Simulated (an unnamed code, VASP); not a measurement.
SnS in VASP and in the unnamed code

File INCAR:

```
  PREC = Accurate
  ENCUT = 520
  EDIFF = 1E-7
  ISMEAR = 0
  SIGMA = 0.01
  LREAL = F
  LASPH = T
  NELM = 100
  ALGO = Normal
  ISIF = 2
  LWAVE = F
  LCHARG = F
  GGA = PS
  NBANDS = 28
```

The input KPOINTS:

```
Automatic mesh
0
Gamma
  4 4 2
```

Contents of POSCAR:

```
SnS
1.0
    4.0866275800      0.0000000000      0.0000000000
    0.0006362000      4.0891610500      0.0000000000
    0.1254776100      1.5373483200     10.8471249800
Sn S
2 2
Direct
    0.2577097600      0.3037601700      0.3656218200
    0.7422902400      0.6962398300      0.6343781800
    0.2469116000      0.2123543000      0.6003819500
    0.7530884000      0.7876457000      0.3996180500
```

Input for the unnamed code:

```yaml
crystal:
  lattice:
    - [4.08662758, 0.0, 0.0]
    - [0.0006362, 4.08916105, 0.0]
    - [0.12547761, 1.53734832, 10.84712498]
  atoms:
    - { symbol: Sn, position: [0.25770976, 0.30376017, 0.36562182] }
    - { symbol: Sn, position: [0.74229024, 0.69623983, 0.63437818] }
    - { symbol: S, position: [0.2469116, 0.2123543, 0.60038195] }
    - { symbol: S, position: [0.7530884, 0.7876457, 0.39961805] }
basis:
  ecutwfc: 571.4391111657479
kpoints:
  mp_grid:
    grid: [4, 4, 2]
hamiltonian:
  xc: pbesol
  pseudopotentials:
    kind: paw
scf:
  occupations:
    method: fixed
  convergence:
    dr2_threshold: 1.0e-06
output:
  eigenvalues: true
```

Alike in both runs: task single point; functional PBEsol; k mesh 4 × 4 × 2; no spin polarisation.

```csv
,VASP,unnamed code
version,VASP 6.6.1,unnamed code
potentials or method,"VASP PAW PBE potentials, release 64 (Sn_d, S)","plane waves, PAW"
plane-wave cutoff (eV),520,571
occupations,"gaussian, width 0.01 eV",fixed
valence electrons in the cell,40,40
```

```tsv
	VASP	unnamed code	unnamed code less VASP
gap on the k mesh at the Fermi level (eV)	1.51	1.52	+0.006
```

Caveats: spin-orbit coupling is left out, which moves the levels of the heavy elements.
